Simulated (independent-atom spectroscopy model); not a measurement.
## K₂AgSb: ion backscattering

Material: K₂AgSb, density 3.762 g/cm³ (from a cell in the Crystallography Open Database). Calculated for a thin film: kinematic factor at the mean atomic weight, Rutherford cross section in the laboratory frame with L'Ecuyer screening, area = atoms × cross section. Energy loss, isotope splitting and nuclear resonances are left out, resolution is ideal, and atoms about as light as the ion give no peak.

Conditions: 2 MeV ⁴He ions, scattering angle 165°.

| energy (keV) | assignment | relative intensity | kinematic factor | cross section (b/sr) |
| --- | --- | --- | --- | --- |
| 1335 | K | 27.4 | 0.6677 | 0.473 |
| 1728 | Ag | 85.0 | 0.8642 | 2.93 |
| 1757 | Sb | 100.0 | 0.8787 | 3.45 |

Question: How do the shares of the listed intensity compare with the atomic fractions?

Answer: Sb: 47.1 % of the intensity, 25.0 % of the atoms; Ag: 40.0 % of the intensity, 25.0 % of the atoms; K: 12.9 % of the intensity, 50.0 % of the atoms. The Rutherford cross section grows roughly as Z².
